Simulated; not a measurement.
Input and command of a calculation (plane waves; scalar-relativistic PAW potentials unless the input names others):

```yaml
crystal:
  lattice:
    - [-1.5208512, 1.5208512, 1.7109576]
    - [1.5208512, -1.5208512, 1.7109576]
    - [1.5208512, 1.5208512, -1.7109576]
  atoms:
    - { symbol: Pt, position: [0.0, 0.0, 0.0] }
basis:
  ecutwfc: 420
kpoints:
  mp_grid: { grid: [22, 22, 22] }
hamiltonian:
  xc: pbe
scf:
  occupations: { method: gaussian, width: 0.15 }
  max_iter: 75
output:
  forces: true
  eigenvalues: true
  stress: true
total_charge: 4
```

```bash
dft run input.yaml --threads 1 --pin off --max-ram 2560MiB --backend cpu --events-out ev --progress --plain --runs-dir out
```

Abridged log:
```
Pseudopotentials: kind: paw
Pseudopotential: Pt, paw, valence charge 18, recommended cutoff 420 eV (normal)
Functional definition: PBE
Crystal: 1 atom, lattice volume = 15.830 Å³
Basis set: ecut = 420 eV, 329 PW (Γ), exchange–correlation on 40×40×40 points (8 copies of the dense FFT grid, shifted against one another)
Bands: 11, of which v1, the nominal top of the filled ones, is band 7 counted from 1 (6 counted from 0)
Symmetry: 16 space group operations
Space group: I4/mmm (ITA 139), of the structure as read, at distance tolerance 2.5e-5 Å
k-points: 834 of 10648
Initial density: superposition of atomic densities (neutral atoms scaled as one to the charged cell's electrons: chi_scale 0, normalization atom), corrected by the library's trained network
Initial wavefunctions: pseudopotential atomic-orbital guess
Functional: x = pbe(κ = 0.804, μ = 0.21951497), c = pbe(β = 0.06672455)
SCF iter   1: F=—  HF=-12623.617232 eV  |F-HF|=—  |Δ(HF+E_count)|=         —  Δρ=6.10e-1  dr2=4.76e1  ethr=1.77e-3  ⟨swp⟩=5.0  Hψ=63048  notcnv=0
SCF iter   2: F=—  HF=-12600.852429 eV  |F-HF|=—  |Δ(HF+E_count)|=    2.28e1  Δρ=6.40e-2  dr2=5.24e-1  ethr=1.77e-3  ⟨swp⟩=4.4  Hψ=38788  notcnv=0
SCF iter   3: F=—  HF=-12601.296929 eV  |F-HF|=—  |Δ(HF+E_count)|=   4.44e-1  Δρ=2.05e-2  dr2=3.52e-2  ethr=1.77e-3  ⟨swp⟩=2.8  Hψ=21524  notcnv=0
SCF iter   4: F=—  HF=-12601.478666 eV  |F-HF|=—  |Δ(HF+E_count)|=   1.82e-1  Δρ=8.63e-3  dr2=8.50e-3  ethr=2.51e-4  ⟨swp⟩=2.0  Hψ=18932  notcnv=0
SCF iter   5: F=—  HF=-12601.486889 eV  |F-HF|=—  |Δ(HF+E_count)|=   8.22e-3  Δρ=5.20e-3  dr2=3.70e-3  ethr=6.07e-5  ⟨swp⟩=2.0  Hψ=13917  notcnv=0
SCF iter   6: F=—  HF=-12601.486074 eV  |F-HF|=—  |Δ(HF+E_count)|=   8.15e-4  Δρ=1.54e-3  dr2=1.48e-4  ethr=2.65e-5  ⟨swp⟩=2.0  Hψ=11927  notcnv=0
SCF iter   7: F=—  HF=-12601.486050 eV  |F-HF|=—  |Δ(HF+E_count)|=   2.35e-5  Δρ=4.54e-4  dr2=3.08e-5  ethr=1.06e-6  ⟨swp⟩=1.1  Hψ=9282  notcnv=0
SCF iter   8: F=—  HF=-12601.486037 eV  |F-HF|=—  |Δ(HF+E_count)|=   1.30e-5  Δρ=8.79e-5  dr2=1.15e-6  ethr=2.20e-7  ⟨swp⟩=2.3  Hψ=11560  notcnv=0
SCF iter   9: F=-12601.486037 eV  HF=-12601.486037 eV  |F-HF|=2.73e-11  |Δ(HF+E_count)|=   3.77e-7  Δρ=1.86e-6  dr2=1.61e-10  ethr=7.14e-10  ⟨swp⟩=6.0  Hψ=51345  notcnv=0
SCF 1 converged in 9 iterations: F = -12601.486037 eV  dr2 = 1.61e-10
SCF converged after 9 iterations
Free energy (F): -12601.486037 eV
Harris-Foulkes:  -12601.486037 eV  (|F-HF|=2.73e-11)
Internal energy: -12601.450041 eV  (E = F + TS)
E sigma→0 (E₀):  -12601.468039 eV
Entropy (-TS):   -0.035996 eV (-35.996 meV/atom)
Fermi energy:    17.707684 eV
--- Forces (eV/Å), atoms counted from 1 ---
  atom   1  Pt     0.00000000     0.00000000     0.00000000
--- Stress (GPa, compression-positive) ---
      -22.809332       0.000000       0.000000
        0.000000     -22.809332       0.000000
        0.000000       0.000000     -23.745179
  P = ⅓ Tr σ = -23.1213 GPa (-231.213 kbar)
```

Question: What is wrong with this input?

Answer: The fault is a net charge on a solid that should be neutral, 4 electrons a cell too few, offset by a uniform background, so that energy and pressure hang on that convention (total_charge: not typed → 4, the first being the value of the sound run). Setting it back cures it. The run converged all the same, with a total energy on another zero, pressure -23.12 GPa (with the neutralising background of the charged cell), largest force 0.000 eV/Å, no gap on the mesh, so convergence alone doesn't show that an input is right. A reference run from the same start on usual settings converged with pressure -0.65 GPa, largest force 0.000 eV/Å, no gap on the mesh.

Time: 13 s on 1 thread of Arm Neoverse V1 (shared host), peak memory 0.41 GiB.